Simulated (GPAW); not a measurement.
# MoS2 (P-3m1) in GPAW: notebook

The runs below take MoS2 through relaxation of cell and atoms, single point, with r2SCAN+D3(BJ), BLYP+D3(BJ), PBEsol, PBE.

Program: GPAW 26.7.0. These are calculated values, not measurements. Logs are shortened: lines on timing, memory, paths and dates and some standing lists are left out, and cuts for length are marked. The log counts tension as positive stress, the text compression.

### 1 Starting point

Symmetry: P-3m1, No. 164, trigonal system. The conventional cell has a = 3.227 Å, b = 3.227 Å, c = 6.312 Å, α = 90.00°, β = 90.00°, γ = 120.00°. Around Mo (site symmetry -3m) lie 6 S at 2.42 Å. S (site symmetry 3m) is surrounded by 3 Mo at 2.42 Å.

Measurements of this composition are mostly on another form, of space group No. 194.

### 2 Relaxation of cell and atoms, r2SCAN+D3(BJ)

File run.py:

```python
from ase.calculators.mixing import SumCalculator
from ase.filters import FrechetCellFilter
from ase.io import write
from ase.optimize import BFGS
from ase.spacegroup import crystal
from dftd3.ase import DFTD3
from gpaw import GPAW, PW

# Mo 1b
# S 2d
atoms = crystal(['Mo', 'S'],
                basis=[[0.0, 0.0, 0.5],
                       [0.6666666667, 0.3333333333, 0.74468068]],
                spacegroup=164, setting=1,  # P-3m1
                cellpar=[3.22746456, 3.22746456, 6.31247342, 90.0, 90.0, 120.0],
                primitive_cell=True)

calc = GPAW(mode=PW(600),
            xc='MGGA_X_R2SCAN+MGGA_C_R2SCAN',
            kpts={'size': (7, 7, 3), 'gamma': True},
            occupations={'name': 'fermi-dirac', 'width': 0.05},
            nbands=25,
            convergence={'density': 1e-05, 'energy': 1e-05},
            maxiter=150,
            txt='gpaw.txt')
atoms.calc = SumCalculator([calc, DFTD3(method='r2scan', damping='d3bj')])
opt = BFGS(FrechetCellFilter(atoms), trajectory='relax.traj', logfile='-')
done = opt.run(fmax=0.01, steps=60)
calc.write('gs.gpw')
write('result.traj', atoms)
print('Converged:', done)
print('Cell:', atoms.cell.cellpar().round(4))
print('Volume:', round(atoms.get_volume(), 4))
print(atoms.get_scaled_positions().round(5))
```

Potentials or basis: GPAW PAW data sets (gpaw-data 1.2.1), pw.

Run with:

```
OMP_NUM_THREADS=1 python run.py
```

gpaw.txt:

```text
__  _  _
 | _ |_)|_||  |
 |__||  | ||/\| - 26.7.0

Input parameters:
  mode=PW(ecut=600.0),
  convergence={'density': 1e-05, 'energy': 1e-05},
  kpts=MonkhorstPack(size=(7, 7, 3), gamma=True),
  maxiter=150,
  nbands=25,
  occupations=Occupations(name='fermi-dirac', width=0.05),
  xc=XC(name='MGGA_X_R2SCAN+MGGA_C_R2SCAN')

Diagonalizing LCAO Hamiltonian
Converting LCAO to pw mode

            S

       Mo
         S

Atoms  # Å, Bohr magnetons
|   | symbol |         x |        y |        z |    initial magnetic moments |
|---|--------|-----------|----------|----------|-----------------------------|
| 0 |     Mo |  0.000000 | 0.000000 | 3.156237 | ( 0.0000,  0.0000,  0.0000) |
| 1 |      S |  1.613732 | 0.931689 | 4.700777 | ( 0.0000,  0.0000,  0.0000) |
| 2 |      S | -0.000000 | 1.863378 | 1.611696 | ( 0.0000,  0.0000,  0.0000) |

Unit cell  # Å
| periodic |         x |        y |        z |  lengths |     angles |
|----------|-----------|----------|----------|----------|------------|
|      yes |  3.227465 | 0.000000 | 0.000000 | 3.227465 |  90.000000 |
|      yes | -1.613732 | 2.795066 | 0.000000 | 3.227465 |  90.000000 |
|      yes |  0.000000 | 0.000000 | 6.312473 | 6.312473 | 120.000000 |

Number of symmetries: 12
Symmetry operations  # r_c * U_cc + t_c -> r_c
|    | kind |            matrix            |
|----|------|------------------------------|
|  0 |  σ   |  1, 1, 0,  0,-1, 0,  0, 0, 1 |
|  1 |  S6  |  1, 1, 0, -1, 0, 0,  0, 0,-1 |
|  2 |  E   |  1, 0, 0,  0, 1, 0,  0, 0, 1 |
|  3 |  C2  |  1, 0, 0, -1,-1, 0,  0, 0,-1 |
|  4 |  C2  |  0, 1, 0,  1, 0, 0,  0, 0,-1 |
|  5 |  C3  |  0, 1, 0, -1,-1, 0,  0, 0, 1 |
|  6 |  S6  |  0,-1, 0,  1, 1, 0,  0, 0,-1 |
|  7 |  σ   |  0,-1, 0, -1, 0, 0,  0, 0, 1 |
|  8 |  σ   | -1, 0, 0,  1, 1, 0,  0, 0, 1 |
|  9 |  i   | -1, 0, 0,  0,-1, 0,  0, 0,-1 |
| 10 |  C3  | -1,-1, 0,  1, 0, 0,  0, 0, 1 |
| 11 |  C2  | -1,-1, 0,  0, 1, 0,  0, 0,-1 |

BZ-sampling:
  Number of BZ points: 147
  Number of IBZ points: 20

  Monkhorst-Pack size: [7, 7, 3]
  Monkhorst-Pack shift: [0, 0, 0]

K-points  # in reciprocal-cell coordinates
|     |                                coordinates |     weight |
|-----|--------------------------------------------|------------|
|   0 | (  0.00000000,   0.00000000,   0.00000000) | 0.00680272 |
|   1 | (  0.00000000,   0.00000000,   0.33333333) | 0.01360544 |
|   2 | (  0.14285714,   0.00000000,  -0.33333333) | 0.04081633 |
|   3 | (  0.14285714,   0.00000000,   0.00000000) | 0.04081633 |
|   4 | (  0.14285714,   0.00000000,   0.33333333) | 0.04081633 |
|   5 | (  0.28571429,  -0.14285714,   0.00000000) | 0.04081633 |
|   6 | (  0.28571429,  -0.14285714,   0.33333333) | 0.08163265 |
|   7 | (  0.28571429,   0.00000000,  -0.33333333) | 0.04081633 |
|   8 | (  0.28571429,   0.00000000,   0.00000000) | 0.04081633 |
|   9 | (  0.28571429,   0.00000000,   0.33333333) | 0.04081633 |
| ... |                                            |            |
|  19 | (  0.42857143,   0.42857143,   0.33333333) | 0.08163265 |

Plane wave coefficients: 1920
Cutoff: 600.0 eV

Spin-components: 1 (collinear spins)
Bands:           25
Projectors:      16
Spin-degeneracy: 2
Datatype:        complex128

Parallelization:
  kpt:    1
  domain: 1
  band:   1

Density:
  Valence electrons: 26.0
  Components: 1
  Grid points: [20 20 36]
  Charge: 0.0  # |e|

Potential:
  Grid points: [20 20 36]

species:
  Mo:
    name:    Molybdenum
    Z:       42.0
    valence: 14
    core:    28
    charge:  0.0  # [|e|]
    compensation charges:
      type: gauss
      rc: 0.38  # [Å]
      lmax: 2
    cutoffs:
      filter: 2.16  # [Å]
      core: 1.42  # [Å]
    projectors
[... 102 lines left out ...]
Fermi level: 7.585
Eigenvalues  # (at kpt = [0.000, 0.000, 0.000])
| band index |      eig [eV] | occ [0-2] |
|------------|---------------|-----------|
|          0 |       -56.434 |     2.000 |
|        ... |               |           |
|          7 |         3.219 |     2.000 |
|          8 |         3.220 |     2.000 |
|          9 |         5.467 |     2.000 |
|         10 |         6.402 |     2.000 |
|         11 |         6.454 |     2.000 |
|         12 |         6.455 |     2.000 |
[... 8 lines left out ...]
|         21 |        18.211 |     0.000 |
|         22 |        20.878 |     0.000 |
|        ... |               |           |
|         24 |        21.300 |     0.000 |

No gap
No difference between direct/indirect transitions

Stress tensor  # eV/Ang^3
|         x |         y |         z |
|-----------|-----------|-----------|
| -0.001391 | -0.000000 |  0.000000 |
| -0.000000 | -0.001391 | -0.000000 |
|  0.000000 | -0.000000 | -0.003020 |

Forces  # eV/Ang
|        x |        y |        z |
|----------|----------|----------|
| -0.00000 | -0.00000 |  0.00000 |  # Mo   0
| -0.00000 | -0.00000 |  0.08323 |  # S    1
|  0.00000 |  0.00000 | -0.08323 |  # S    2

Interpolating wave functions to new cell

            S

       Mo
         S

Atoms  # Å, Bohr magnetons
|   | symbol |         x |        y |        z |    initial magnetic moments |
|---|--------|-----------|----------|----------|-----------------------------|
| 0 |     Mo | -0.000000 | 0.000000 | 3.154156 | ( 0.0000,  0.0000,  0.0000) |
| 1 |      S |  1.612463 | 0.930956 | 4.698970 | ( 0.0000,  0.0000,  0.0000) |
| 2 |      S | -0.000000 | 1.861912 | 1.609341 | ( 0.0000,  0.0000,  0.0000) |

Unit cell  # Å
| periodic |         x |        y |         z |  lengths |     angles |
|----------|-----------|----------|-----------|----------|------------|
|      yes |  3.224927 | 0.000000 | -0.000000 | 3.224927 |  90.000000 |
|      yes | -1.612463 | 2.792869 |  0.000000 | 3.224927 |  90.000000 |
|      yes | -0.000000 | 0.000000 |  6.308311 | 6.308311 | 120.000000 |

Number of symmetries: 12
Symmetry operations  # r_c * U_cc + t_c -> r_c
|    | kind |            matrix            |
|----|------|------------------------------|
|  0 |  σ   |  1, 1, 0,  0,-1, 0,  0, 0, 1 |
|  1 |  S6  |  1, 1, 0, -1, 0, 0,  0, 0,-1 |
|  2 |  E   |  1, 0, 0,  0, 1, 0,  0, 0, 1 |
|  3 |  C2  |  1, 0, 0, -1,-1, 0,  0, 0,-1 |
|  4 |  C2  |  0, 1, 0,  1, 0, 0,  0, 0,-1 |
|  5 |  C3  |  0, 1, 0, -1,-1, 0,  0, 0, 1 |
|  6 |  S6  |  0,-1, 0,  1, 1, 0,  0, 0,-1 |
|  7 |  σ   |  0,-1, 0, -1, 0, 0,  0, 0, 1 |
|  8 |  σ   | -1, 0, 0,  1, 1, 0,  0, 0, 1 |
|  9 |  i   | -1, 0, 0,  0,-1, 0,  0, 0,-1 |
| 10 |  C3  | -1,-1, 0,  1, 0, 0,  0, 0, 1 |
| 11 |  C2  | -1,-1, 0,  0, 1, 0,  0, 0,-1 |

BZ-sampling:
  Number of BZ points: 147
  Number of IBZ points: 20

  Monkhorst-Pack size: [7, 7, 3]
  Monkhorst-Pack shift: [0, 0, 0]

K-points  # in reciprocal-cell coordinates
|     |                                coordinates |     weight |
|-----|--------------------------------------------|------------|
|   0 | (  0.00000000,   0.00000000,   0.00000000) | 0.00680272 |
|   1 | (  0.00000000,   0.00000000,   0.33333333) | 0.01360544 |
|   2 | (  0.14285714,   0.00000000,  -0.33333333) | 0.04081633 |
|   3 | (  0.14285714,   0.00000000,   0.00000000) | 0.04081633 |
|   4 | (  0.14285714,   0.00000000,   0.33333333) | 0.04081633 |
|   5 | (  0.28571429,  -0.14285714,   0.00000000) | 0.04081633 |
|   6 | (  0.28571429,  -0.14285714,   0.33333333) | 0.08163265 |
|   7 | (  0.28571429,   0.00000000,  -0.33333333) | 0.04081633 |
|   8 | (  0.28571429,   0.00000000,   0.00000000) | 0.04081633 |
|   9 | (  0.28571429,   0.00000000,   0.33333333) | 0.04081633 |
| ... |                                            |            |
|  19 | (  0.42857143,   0.42857143,   0.33333333) | 0.08163265 |

Plane wave coefficients: 1915
Cutoff: 600.0 eV

Spin-components: 1 (collinear spins)
Bands:           25
Projectors:      16
Spin-degeneracy: 2
Datatype:        complex128

Parallelization:
  kpt:    1
  domain: 1
  band:   1

Density:
  Valence electrons: 26.0
  Components: 1
  Grid points: [20 20 36]
  Charge: 0.0  # |e|

Potential:
  Grid points: [20 20 36]

species:
  Mo:
    name:    Molybdenum
    Z:       42.0
    valence: 14
    core:    28
    charge:  0.0  # [|e|]
    compensation charges:
      type: gauss
      rc: 0.38  # [Å]
      lmax: 2
    cutoffs:
      filter: 2.16  # [Å]
      core: 1.42  # [Å]
    projectors
[... 2284 lines left out ...]
Energy contributions:
  Kinetic:         -12.204888
  Coulomb:           6.330959
  Zero:             -0.403793
  External:          0.000000
  Xc:              -34.387650
  Entropy:          -0.014173
  Spinorbit:         0.000000
  ----------------------------
  Free energy:     -40.679544
  Extrapolated:    -40.672458

dipole moment: (-6.023316, -10.432690, 0.000002)  # |e|*Ang

Fermi level: 8.446
Eigenvalues  # (at kpt = [0.000, 0.000, 0.000])
| band index |      eig [eV] | occ [0-2] |
|------------|---------------|-----------|
|          0 |       -55.504 |     2.000 |
|        ... |               |           |
|          7 |         4.122 |     2.000 |
|          8 |         4.122 |     2.000 |
|          9 |         6.827 |     2.000 |
|         10 |         7.193 |     2.000 |
|         11 |         7.371 |     2.000 |
|         12 |         7.371 |     2.000 |
[... 8 lines left out ...]
|         21 |        19.925 |     0.000 |
|         22 |        21.960 |     0.000 |
|        ... |               |           |
|         24 |        22.293 |     0.000 |

No gap
No difference between direct/indirect transitions

Stress tensor  # eV/Ang^3
|         x |         y |         z |
|-----------|-----------|-----------|
| -0.011412 | -0.000000 | -0.000000 |
| -0.000000 | -0.011412 |  0.000000 |
| -0.000000 |  0.000000 | -0.011807 |

Forces  # eV/Ang
|        x |        y |        z |
|----------|----------|----------|
|  0.00000 |  0.00000 |  0.00000 |  # Mo   0
|  0.00000 | -0.00000 | -0.00902 |  # S    1
| -0.00000 |  0.00000 |  0.00902 |  # S    2

# Writing to gs.gpw (mode='')
```

Run time: 9.5 min. Hardware: 1 thread of Arm Neoverse V1, shared host; peak memory 0.99 GiB.

Results:

| Item | Value |
| --- | --- |
| Free energy | -41.2848 eV |
| Relaxed volume | 17.76 Å³/atom |
| Relaxed cell | a = 3.214 Å, b = 3.214 Å, c = 5.953 Å, α = 90.00°, β = 90.00°, γ = 120.00° |
| Space group after relaxing (to 0.05 Å) | P-3m1 (No. 164) |
| Energy gained by relaxing | 8.2 meV/atom |
| Ionic steps | 11 |
| Pressure after relaxing | 0.0 GPa |
| Band gap on the k mesh | none (metal or under the smearing width) |
| Dispersion energy per atom | -0.202 eV |

Forces on the atoms (eV/Å):
```
Mo   0.000  0.000  0.000
S    0.000  0.000 -0.002
S    0.000  0.000  0.002
```

The path:
| step | energy change (eV) | largest force (eV/Å) | pressure (GPa) | volume (Å³) |
| --- | --- | --- | --- | --- |
| 1 | 0.0000 | 0.0905 | -1.32 | 56.94 |
| 2 | -0.0012 | 0.1038 | -1.14 | 56.82 |
| 3 | -0.0083 | 0.1885 | 0.64 | 55.40 |
| 4 | -0.0095 | 0.1498 | 0.61 | 55.20 |
| 5 | -0.0121 | 0.0124 | 0.02 | 54.80 |
| 6 | -0.0129 | 0.0519 | -0.20 | 54.73 |
| 7 | -0.0167 | 0.1633 | -0.87 | 54.35 |
| 8 | -0.0205 | 0.2039 | -1.10 | 53.85 |
| 9 | -0.0234 | 0.1436 | -0.79 | 53.39 |
| 10 | -0.0244 | 0.0426 | -0.27 | 53.28 |
| 11 | -0.0245 | 0.0022 | -0.02 | 53.27 |

Final structure:
```
Mo S
1.0
     3.21446    0.00000    0.00000
    -1.60723    2.78380    0.00000
     0.00000    0.00000    5.95276
Mo S
1 2
Direct
  0.00000 0.00000 0.50000
  0.66667 0.33333 0.75999
  0.33333 0.66667 0.24001
```

Caveat: the real-space grid changes only in steps as the cell moves; the PAW data sets were made with another functional, which shifts forces and pressure a little.

### 3 Relaxation of cell and atoms, BLYP+D3(BJ)

Changes to run.py since step 2:

```diff
@@ -6,3 +6,5 @@
 from dftd3.ase import DFTD3
-from gpaw import GPAW, PW
+from gpaw import GPAW, PW, setup_paths
+
+setup_paths.insert(0, '.')
 
@@ -18,3 +20,3 @@
 calc = GPAW(mode=PW(600),
-            xc='MGGA_X_R2SCAN+MGGA_C_R2SCAN',
+            xc='BLYP',
             kpts={'size': (7, 7, 3), 'gamma': True},
@@ -23,7 +25,8 @@
             convergence={'density': 1e-05, 'energy': 1e-05},
+            eigensolver='davidson',
             maxiter=150,
             txt='gpaw.txt')
-atoms.calc = SumCalculator([calc, DFTD3(method='r2scan', damping='d3bj')])
+atoms.calc = SumCalculator([calc, DFTD3(method='blyp', damping='d3bj')])
 opt = BFGS(FrechetCellFilter(atoms), trajectory='relax.traj', logfile='-')
-done = opt.run(fmax=0.01, steps=60)
+done = opt.run(fmax=0.02, steps=100)
 calc.write('gs.gpw')
```

Potentials or basis: PAW data sets generated in the run's folder for this functional, pw.

Run with:

```
gpaw-setup -f BLYP Mo S
OMP_NUM_THREADS=1 python run.py
```

Wall time 3 min (1 thread of Arm Neoverse V1, shared host); peak memory 0.31 GiB.

It converged, with:

* Free energy: -21.5825 eV
* Relaxed volume: 16.91 Å³/atom
* Relaxed cell: a = 3.231 Å, b = 3.231 Å, c = 5.610 Å, α = 90.00°, β = 90.00°, γ = 120.00°
* Space group after relaxing (to 0.05 Å): P-3m1 (No. 164)
* Energy gained by relaxing: 47.3 meV/atom
* Ionic steps: 13
* Pressure after relaxing: 0.0 GPa
* Largest force after relaxing: 0.003 eV/Å
* Band gap on the k mesh: none (metal or under the smearing width)
* Dispersion energy per atom: -0.995 eV

Forces on the atoms (eV/Å):
```
Mo   0.000  0.000  0.000
S    0.000  0.000  0.003
S    0.000  0.000 -0.003
```

The path:
```tsv
step	energy change (eV)	largest force (eV/Å)	pressure (GPa)	volume (Å³)
1	0.0000	0.5602	-0.09	56.94
2	-0.0080	0.4348	-0.77	56.94
3	-0.0280	0.0018	-2.95	56.59
4	-0.0370	0.1285	-3.37	56.11
5	-0.0670	0.4042	-3.27	53.82
6	-0.0848	0.3941	-1.61	52.02
7	-0.0981	0.1679	0.65	51.03
8	-0.1060	0.0732	1.94	50.89
9	-0.1128	0.2011	2.43	50.82
10	-0.1295	0.3503	2.67	50.53
11	-0.1378	0.2576	1.67	50.52
12	-0.1416	0.0749	0.26	50.79
13	-0.1420	0.0034	0.00	50.73
```

Final structure:
```
Mo S
1.0
     3.23141    0.00000    0.00000
    -1.61570    2.79848    0.00000
     0.00000    0.00000    5.61018
Mo S
1 2
Direct
  0.00000 0.00000 0.50000
  0.66667 0.33333 0.77621
  0.33333 0.66667 0.22379
```

Levels at points of the mesh, in eV from the Fermi level:
| k point | band 9 | band 10 | band 11 | band 12 | band 13 | band 14 | band 15 | band 16 | band 17 | band 18 |
| --- | --- | --- | --- | --- | --- | --- | --- | --- | --- | --- |
| (0.00, 0.00, 0.00) | -4.01 | -1.11 | -0.93 | -0.93 | -0.78 | -0.32 | -0.32 | 2.76 | 2.76 | 5.91 |

Caveat: the real-space grid changes only in steps as the cell moves.

(Part 1 of 2 ends here.)
